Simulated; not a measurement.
CuO (Tenorite):

```
CELL_PARAMETERS angstrom
2.34465 -1.71340 0.00000
2.34465 1.71340 0.00000
-0.86055 0.00000 5.05944
ATOMIC_POSITIONS crystal
Cu 0.49680 0.00320 0.50000
Cu 0.00320 0.49680 0.00000
O 0.40560 0.57140 0.75370
O 0.57140 0.40560 0.25370
```

Base run:

* Program: an electronic-structure code
* Functional: PBEsol
* Potentials or basis: all-electron LAPW, scalar-relativistic
* Cutoff: 426 eV (chosen from the basis error)
* Basis error allowed: 0.002 eV/atom
* k mesh: 10 × 10 × 5
* Occupations: fermi-dirac, width 0.05 eV
* Spin: no spin polarisation
* Hubbard terms: Cu d U = 4 eV

Its results: band gap on the k mesh none (metal or under the smearing width); pressure -0.8 GPa; largest force 0.779 eV/Å.

The run is repeated on the same cell with these changes: hubbard terms from Cu d U = 4 eV to Cu d U = 6 eV. What comes out?

Band gap on the k mesh none (metal or under the smearing width); pressure 0.4 GPa; largest force 0.807 eV/Å.

Caveats: U is the effective U less J, on atomic orbitals that reach past the spheres; the run has no spin polarisation; U without spin polarisation on a metal has little footing.

Run times: of two timed runs behind this (inputs of 4 atoms), the shorter needed 76 s of wall time and the longer 81 s, on 2 threads of AMD EPYC 7R13 (Zen 3). Launch command: `dft run input.yaml --threads 2 --pin off --max-ram 8192MiB --backend cpu --events-out ev --progress --plain --runs-dir out`. The hosts were shared, and the program was a development build.
